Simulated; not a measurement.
Here is a calculation.

The input input.yaml:

```yaml
crystal:
  lattice:
    - [2.34185, -1.7113, 0.0]
    - [2.34185, 1.7113, 0.0]
    - [-0.8500274268, 0.0, 5.0578693947]
  atoms:
    - { symbol: Cu, position: [0.5, 0.0, 0.5] }
    - { symbol: Cu, position: [0.0, 0.5, 0.0] }
    - { symbol: O, position: [0.4184, 0.5816, 0.75] }
    - { symbol: O, position: [0.5816, 0.4184, 0.25] }
hamiltonian:
  xc: r2scan
  pseudopotentials: { kind: paw }
kpoints:
  mp_grid: { grid: [10, 10, 5] }
scf:
  occupations: { method: fermi_dirac, width: 0.05 }
output:
  forces: true
  stress: true
  eigenvalues: true
  write_density: true
  write_potential: true
  elf: true
  volumetric_format: npy
relax:
  f_tol: 0.01
  max_steps: 40
  cell: { stress_tol: 0.05 }
```

Potentials or basis: built-in PAW.

The run is started by

```console
$ dft run input.yaml --threads 2 --pin off --max-ram 5632MiB --backend cpu --events-out ev --progress --plain --runs-dir out
```

Task: Estimate the relaxed volume.

Result: 10.73 Å³/atom.

Task: What does it give for the band gap on the k mesh?

Result: None (metal or under the smearing width).

Task: What does it give for the space group after relaxing (to 0.05 Å)?

Result: P4_2/mmc (No. 131).

Task: Predict the relaxed cell.

Result: a = 2.894 Å, b = 2.894 Å, c = 5.124 Å, α = 90.01°, β = 90.01°, γ = 89.84°.

Final structure:
```
CELL_PARAMETERS angstrom
2.04345 -2.04380 0.15903
2.04345 2.04380 0.15903
-0.39825 0.00000 5.10826
ATOMIC_POSITIONS crystal
Cu 0.50000 0.00000 0.50000
Cu 0.00000 0.50000 0.00000
O 0.50001 0.49999 0.75000
O 0.49999 0.50001 0.25000
```

Caveat: the run has no spin polarisation; semilocal functionals often make such compounds metallic where correlation or magnetic order opens a gap, which also shifts bond lengths; the PAW data sets come from PBE, with cores solved anew for the run's functional, which leaves a small shift of forces and pressure. Zero-point motion and thermal expansion aren't in these numbers.

Timing: the r2SCAN cell relaxation behind this (4 atoms in its input) took 2.9 min of wall time on 2 threads of Arm Neoverse V2, with a peak memory of 0.57 GiB. The host was shared, and the program was a development build.
